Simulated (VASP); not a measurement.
# Na3Bi (P6_3/mmc) in VASP: settings compared, part 2 of 2

VASP 6.6.1. The steps go on from the part before.

## Step 3: Relaxation of cell and atoms, PBE

This run uses another cell than the first one, of 31.02 Å³/atom, 1.014 times its volume.

Input file INCAR:

```
SYSTEM = Na3Bi
PREC = Accurate
ENCUT = 300
EDIFF = 1E-6
ISMEAR = 1
SIGMA = 0.1
LREAL = .FALSE.
LASPH = .TRUE.
NELM = 80
ALGO = Normal
ISIF = 3
LWAVE = .FALSE.
LCHARG = .FALSE.
GGA = PE
IBRION = 2
NSW = 90
EDIFFG = -0.01
KPAR = 2
```

Input file KPOINTS:

```
regular mesh
0
G
  5 5 2
  0 0 0
```

Input file POSCAR:

```
Na3Bi
1.0
    5.4480000000      0.0000000000      0.0000000000
   -2.7240000000      4.7181063998      0.0000000000
    0.0000000000      0.0000000000      9.6550000000
Na Bi
6 2
Direct
    0.0000000000      0.0000000000      0.2500000000
    0.0000000000      0.0000000000      0.7500000000
    0.3333333333      0.6666666667      0.5830000000
    0.6666666667      0.3333333333      0.0830000000
    0.3333333333      0.6666666667      0.9170000000
    0.6666666667      0.3333333333      0.4170000000
    0.3333333333      0.6666666667      0.2500000000
    0.6666666667      0.3333333333      0.7500000000
```

Potentials or basis: VASP PAW PBE potentials, release 64 (Na, Bi).

Started as:

```console
$ cat potpaw_PBE.64/Na/POTCAR potpaw_PBE.64/Bi/POTCAR > POTCAR
$ mpirun -np 2 vasp_std > vasp.out
```

Run time: 38 s. Hardware: 2 MPI ranks of Intel Xeon Platinum 8488C (Sapphire Rapids), shared host; peak memory 0.22 GiB.

The run converged. Its results:

```yaml
Free_energy: -18.7182 eV
Relaxed_volume: 31.55 Å³/atom
Relaxed_cell: a = 5.469 Å, b = 5.469 Å, c = 9.742 Å, α = 90.00°, β = 90.00°, γ = 120.00°
Space_group_after_relaxing_to_0.05_Å: P6_3/mmc (No. 194)
Energy_gained_by_relaxing: 0.6 meV/atom
Ionic_steps: 7
Pressure_after_relaxing: 0.0 GPa
Largest_force_after_relaxing: 0.007 eV/Å
Band_gap_on_the_k_mesh: none (metal or under the smearing width)
```

Forces in eV/Å, atoms in the order of the input:
```
Na   0.000  0.000  0.000
Na   0.000  0.000  0.000
Na   0.000  0.000 -0.007
Na   0.000  0.000 -0.007
Na   0.000  0.000  0.007
Na   0.000  0.000  0.007
Bi   0.000  0.000  0.000
Bi   0.000  0.000  0.000
```

The path:
```csv
step,energy change (eV),largest force (eV/Å),pressure (GPa),volume (Å³)
1,0.0000,0.0185,0.30,248.17
2,-0.0032,0.0176,0.15,250.28
3,-0.0043,0.0162,-0.03,252.90
4,-0.0043,0.0163,-0.01,252.59
5,-0.0043,0.0164,-0.01,252.50
6,-0.0044,0.0137,0.00,252.47
7,-0.0045,0.0068,0.01,252.38
```

Final structure:
```
Na Bi
1.0
     5.46942    0.00000    0.00000
    -2.73471    4.73665    0.00000
     0.00000    0.00000    9.74192
Na Bi
6 2
Direct
  0.00000 0.00000 0.25000
  0.00000 0.00000 0.75000
  0.33333 0.66667 0.58246
  0.66667 0.33333 0.08246
  0.33333 0.66667 0.91754
  0.66667 0.33333 0.41754
  0.33333 0.66667 0.25000
  0.66667 0.33333 0.75000
```

Levels at points of the mesh, in eV from the Fermi level:
| k point | band 6 | band 7 | band 8 | band 9 | band 10 | band 11 |
| --- | --- | --- | --- | --- | --- | --- |
| (0.00, 0.00, 0.00) | -0.16 | -0.16 | 0.01 | 0.01 | 1.31 | 3.47 |
| (0.00, 0.00, 0.50) | -0.08 | -0.08 | -0.08 | 1.13 | 1.13 | 3.40 |

Caveat: spin-orbit coupling is left out, which moves the levels of the heavy elements. PBE usually gives volumes a little too large and moduli too small.

## Step 4: Relaxation of cell and atoms, PBE

This run uses another cell than the first one, of 31.55 Å³/atom, 1.031 times its volume.

INCAR, as its differences from that of step 3:

```diff
@@ -3,3 +3,3 @@
 ENCUT = 300
-EDIFF = 1E-6
+EDIFF = 1E-7
 ISMEAR = 1
@@ -16,3 +16,3 @@
 NSW = 90
-EDIFFG = -0.01
+EDIFFG = -0.005
 KPAR = 2
```

KPOINTS is that of step 3.

Input file POSCAR:

```
Na3Bi                                   
1.0
    5.4694169553      0.0000000000     -0.0000000000
   -2.7347084777      4.7366540272      0.0000000000
   -0.0000000000      0.0000000000      9.7419246426
  Na              Bi            
     6     2
Direct
     0.0000000000000000    0.0000000000000000    0.2500000000000000
     0.0000000000000000    0.0000000000000000    0.7500000000000000
     0.3333333332999970    0.6666666667000030    0.5824607523022076
     0.6666666667000030    0.3333333332999970    0.0824607523022074
     0.3333333332999970    0.6666666667000030    0.9175392476977924
     0.6666666667000030    0.3333333332999970    0.4175392476977926
     0.3333333332999970    0.6666666667000030    0.2500000000000000
     0.6666666667000030    0.3333333332999970    0.7500000000000000
```

Potentials or basis: VASP PAW PBE potentials, release 64 (Na, Bi).

Started as:

```console
$ cat potpaw_PBE.64/Na/POTCAR potpaw_PBE.64/Bi/POTCAR > POTCAR
$ mpirun -np 2 vasp_std > vasp.out
```

OUTCAR:

```text
SYSTEM = Na3Bi
   PREC = Accurate
   ENCUT = 300
   EDIFF = 1E-7
   ISMEAR = 1
   LREAL = .FALSE.
   LASPH = .TRUE.
   NELM = 80
   ISIF = 3
   GGA = PE
   IBRION = 2
   NSW = 90
   EDIFFG = -0.005

 ion  position               nearest neighbor table
   1  0.000  0.000  0.250-   7 3.16   7 3.16   7 3.16   4 3.55   6 3.55   6 3.55   4 3.55   6 3.55
                             4 3.55
   2  0.000  0.000  0.750-   8 3.16   8 3.16   8 3.16   3 3.55   5 3.55   3 3.55   5 3.55   3 3.55
                             5 3.55
   3  0.333  0.667  0.582-   7 3.24   5 3.26   6 3.54   6 3.54   6 3.54   8 3.55   8 3.55   2 3.55
                             2 3.55   2 3.55   8 3.55
   4  0.667  0.333  0.082-   8 3.24   6 3.26   5 3.54   5 3.54   5 3.54   7 3.55   7 3.55   1 3.55
                             1 3.55   1 3.55   7 3.55
   5  0.333  0.667  0.918-   7 3.24   3 3.26   4 3.54   4 3.54   4 3.54   8 3.55   8 3.55   2 3.55
                             2 3.55   2 3.55   8 3.55
   6  0.667  0.333  0.418-   8 3.24   4 3.26   3 3.54   3 3.54   3 3.54   7 3.55   7 3.55   1 3.55
                             1 3.55   1 3.55   7 3.55
   7  0.333  0.667  0.250-   1 3.16   1 3.16   1 3.16   5 3.24   3 3.24   4 3.55   6 3.55   4 3.55
[... 273 lines left out ...]

 number of electron      15.9999997 magnetization

 Free energy of the ion-electron system (eV)
  ---------------------------------------------------
  ext. energy  EPLUGINS =         0.00000000
  ---------------------------------------------------
  free energy    TOTEN  =       -18.71824092 eV

  energy without entropy =      -18.71918309  energy(sigma->0) =      -18.71855498

 E-fermi :   1.5927     XC(G=0):  -7.3326

 val. band max:        1.5137636645   @ k =   0.0000   0.0000   0.5000
 cond. band min:       1.6019080736   @ k =   0.0000   0.0000   0.0000
 fundamental gap:      0.0881444091
 Fermi energy:         1.5927176301

 k-point     1 :       0.0000    0.0000    0.0000
  band No.  band energies     occupation
      1      -7.9027      2.00000
      2      -7.7842      2.00000
      3      -0.7072      2.00000
      4       1.3408      2.00212
      5       1.3591      2.00467
      6       1.4292      2.04289
      7       1.4292      2.04289
      8       1.6019      0.84517
      9       1.6019      0.84517
     10       2.9002     -0.00000
     11       5.0703      0.00000
     12       5.2160      0.00000
     13       5.2160      0.00000
[... 177 lines left out ...]
  FREE ENERGIE OF THE ION-ELECTRON SYSTEM (eV)
  ---------------------------------------------------
  free  energy   TOTEN  =       -18.7182409160 eV

  energy  without entropy=      -18.7191830934  energy(sigma->0) =      -18.71855498

 reached required accuracy - stopping structural energy minimisation
```

It took 19 s on 2 MPI ranks of Intel Xeon Platinum 8488C (Sapphire Rapids), shared host; peak memory 0.22 GiB.

What came out:

```
Free energy                            : -18.7182 eV
Relaxed volume                         : 31.57 Å³/atom
Relaxed cell                           : a = 5.473 Å, b = 5.473 Å, c = 9.736 Å, α = 90.00°, β = 90.00°, γ = 120.00°
Space group after relaxing (to 0.05 Å) : P6_3/mmc (No. 194)
Energy gained by relaxing              : 0.0 meV/atom
Ionic steps                            : 3
Pressure after relaxing                : 0.0 GPa
Largest force after relaxing           : 0.004 eV/Å
Band gap on the k mesh                 : none (metal or under the smearing width)
```

Forces on the atoms (eV/Å):
```
Na   0.000  0.000  0.000
Na   0.000  0.000  0.000
Na   0.000  0.000 -0.004
Na   0.000  0.000 -0.004
Na   0.000  0.000  0.004
Na   0.000  0.000  0.004
Bi   0.000  0.000  0.000
Bi   0.000  0.000  0.000
```

Final structure:
```xyz
8
Lattice="5.4733 0.0000 0.0000 -2.7367 4.7400 0.0000 0.0000 0.0000 9.7357" Properties=species:S:1:pos:R:3 pbc="T T T"
Na    0.0000    0.0000    2.4339
Na    0.0000    0.0000    7.3017
Na    0.0000    3.1600    5.6694
Na    2.7367    1.5800    0.8015
Na    0.0000    3.1600    8.9341
Na    2.7367    1.5800    4.0663
Bi    0.0000    3.1600    2.4339
Bi    2.7367    1.5800    7.3017
```

Levels at points of the mesh, in eV from the Fermi level:
```tsv
k point	band 5	band 6	band 7	band 8	band 9	band 10	band 11	band 12
(0.00, 0.00, 0.00)	-0.23	-0.16	-0.16	0.01	0.01	1.31	3.48	3.62
(0.00, 0.00, 0.50)	-0.08	-0.08	-0.08	-0.08	1.13	1.13	3.41	3.41
```

Caveat: spin-orbit coupling is left out, which moves the levels of the heavy elements.
